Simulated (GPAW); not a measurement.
Here is a GPAW 26.7.0 calculation.

Contents of run.py:

```python
from ase.calculators.mixing import SumCalculator
from ase.filters import FrechetCellFilter
from ase.io import read, write
from ase.optimize import BFGS
from dftd3.ase import DFTD3
from gpaw import GPAW, PW

atoms = read('POSCAR')

calc = GPAW(mode=PW(800),
            xc='PBE',
            kpts={'size': (10, 10, 10), 'gamma': True},
            occupations={'name': 'fermi-dirac', 'width': 0.05},
            nbands=11,
            convergence={'density': 1e-05, 'forces': 0.0001},
            maxiter=150,
            txt='gpaw.txt')
atoms.calc = SumCalculator([calc, DFTD3(method='pbe', damping='d3bj')])
opt = BFGS(FrechetCellFilter(atoms), trajectory='relax.traj', logfile='-')
done = opt.run(fmax=0.01, steps=40)
calc.write('gs.gpw')
write('result.traj', atoms)
print('Converged:', done)
print('Cell:', atoms.cell.cellpar().round(4))
print('Volume:', round(atoms.get_volume(), 4))
print(atoms.get_scaled_positions().round(5))
```

The input POSCAR:

```
SiC
1.0
    0.0000000000      2.1790000000      2.1790000000
    2.1790000000      0.0000000000      2.1790000000
    2.1790000000      2.1790000000      0.0000000000
Si C
1 1
Direct
    0.0000000000      0.0000000000      0.0000000000
    0.7500000000      0.7500000000      0.7500000000
```

Potentials or basis: GPAW PAW data sets (gpaw-data 1.2.1), pw.

Launch:

```console
$ OMP_NUM_THREADS=1 python run.py
```

Q: What does it give for the dispersion energy per atom?

A: -0.301 eV.

Q: Predict the band gap on the k mesh.

A: 1.35 eV, indirect (least direct gap 4.54 eV).

Final structure:
```
Si C
1.0
     0.00000    2.17900    2.17900
     2.17900    0.00000    2.17900
     2.17900    2.17900    0.00000
Si C
1 1
Direct
  0.00000 0.00000 0.00000
  0.75000 0.75000 0.75000
```

Caveat: the relaxation stopped at its first step, so nothing moved; the real-space grid changes only in steps as the cell moves. A k mesh can miss the band edges.

The PBE+D3(BJ) cell relaxation behind this (2 atoms in its input) needed 10 s of wall time on one thread of Intel Xeon Platinum 8488C (Sapphire Rapids). The host was shared with other jobs, which can slow a run.
